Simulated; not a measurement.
The calculation used DFT r2SCAN, scalar-relativistic, plane waves, PAW.

Structure of ZnCl2:

```
CELL_PARAMETERS angstrom
-2.75344 2.75344 5.09514
2.75344 -2.75344 5.09514
2.75344 2.75344 -5.09514
ATOMIC_POSITIONS crystal
Zn 0.00000 0.00000 0.00000
Zn 0.75000 0.25000 0.50000
Cl 0.37500 0.35909 0.48409
Cl 0.64091 0.12500 0.01591
Cl 0.87500 0.89091 0.51591
Cl 0.10909 0.62500 0.98409
```

Plane waves to 500 eV, a k mesh through Γ of 6×6×6 on the computed 6-atom cell and Gaussian smearing (0.02 eV); no spin polarisation.

Levels along Γ–X–P–N–Γ–M–S | S0–Γ | X–R | G–M, in eV from a zero inside the gap, sorted by energy at each point. Points in fractions of the primitive reciprocal vectors: Γ (0.000 0.000 0.000), X (0.000 0.000 0.500), P (0.250 0.250 0.250), N (0.000 0.500 0.000), M (0.500 0.500 -0.500), S (0.323 0.677 -0.323), S0 (-0.323 0.323 0.323), R (-0.146 0.146 0.500), G (0.500 0.500 -0.146).
```csv
point,"k (1/Å, with 2π)",band 23,band 24,band 25,band 26,band 27,band 28,band 29
Γ,0.000,-3.37,-2.43,-2.43,-2.37,2.37,4.60,4.82
-,0.403,-3.08,-2.92,-2.69,-2.54,3.28,4.66,5.50
X,0.807,-2.82,-2.82,-2.69,-2.69,3.86,3.86,6.54
-,0.961,-2.82,-2.82,-2.73,-2.73,3.87,3.87,6.46
P,1.115,-2.80,-2.80,-2.78,-2.78,3.89,3.89,6.39
-,1.400,-2.94,-2.88,-2.77,-2.69,3.75,4.36,5.96
N,1.686,-2.98,-2.94,-2.75,-2.69,3.83,4.71,5.59
-,2.010,-3.16,-2.93,-2.57,-2.48,3.05,4.80,5.22
Γ,2.334,-3.37,-2.43,-2.43,-2.37,2.37,4.60,4.82
-,2.642,-3.31,-2.79,-2.61,-2.61,3.05,4.62,5.06
M,2.951,-3.24,-3.24,-2.84,-2.84,4.08,4.08,4.52
-,3.153,-3.27,-2.97,-2.89,-2.75,4.03,4.22,4.67
S,3.354,-3.20,-2.96,-2.78,-2.64,3.97,4.54,5.08
S0,3.354,-3.20,-2.96,-2.78,-2.64,3.97,4.54,5.08
-,3.723,-3.06,-2.94,-2.65,-2.57,3.21,4.88,5.40
Γ,4.092,-3.37,-2.43,-2.43,-2.37,2.37,4.60,4.82
X,4.092,-2.82,-2.82,-2.69,-2.69,3.86,3.86,6.54
-,4.209,-2.83,-2.83,-2.70,-2.70,3.90,3.90,6.46
R,4.327,-2.85,-2.85,-2.72,-2.72,3.98,3.98,6.07
G,4.327,-2.85,-2.85,-2.72,-2.72,3.98,3.98,6.07
-,4.613,-3.01,-3.01,-2.80,-2.80,4.12,4.12,5.01
M,4.898,-3.24,-3.24,-2.84,-2.84,4.08,4.08,4.52
```

The r2SCAN single point behind this (6 atoms in its input) needed 3.5 min on one thread (processor not recorded). The program was a development build.
